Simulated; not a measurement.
## InRh: the effect of functional

InRh:

```
In Rh
1.0
     3.21717    0.00000    0.00000
     0.00000    3.21717    0.00000
     0.00000    0.00000    3.21717
In Rh
1 1
Direct
  0.50000 0.50000 0.50000
  0.00000 0.00000 0.00000
```

The cell isn't the ideal one: volume scaled by 1.02.

Alike in all runs:

- Program: an electronic-structure code
- Task: single point
- Potentials or basis: built-in PAW
- k mesh: 8 × 8 × 8
- Occupations: fermi-dirac, width 0.05 eV
- Spin: no spin polarisation

```tsv
functional	cutoff	pressure (GPa)
LDA	420 eV (not typed: the program's choice for these potentials)	-8.8
PBEsol	420 eV (not typed: the program's choice for these potentials)	?
r2SCAN	500 eV (not typed: the program's choice for these potentials)	-2.1
```

Task: What does the run with functional PBEsol give?

Result: Pressure -4.3 GPa.

Caveats: the PAW data sets come from PBE, with cores solved anew for the run's functional, which leaves a small shift of forces and pressure.

Wall-clock times with 2 atoms in the input: LDA single point, 3.6 s; PBEsol single point, 5.5 s; r2SCAN single point, 7 s. They ran on 2 threads of Intel Xeon at 2.5 GHz (Skylake/Cascade Lake). Each time covers all that its run computed. The hosts were shared with other jobs. The program was a development build.
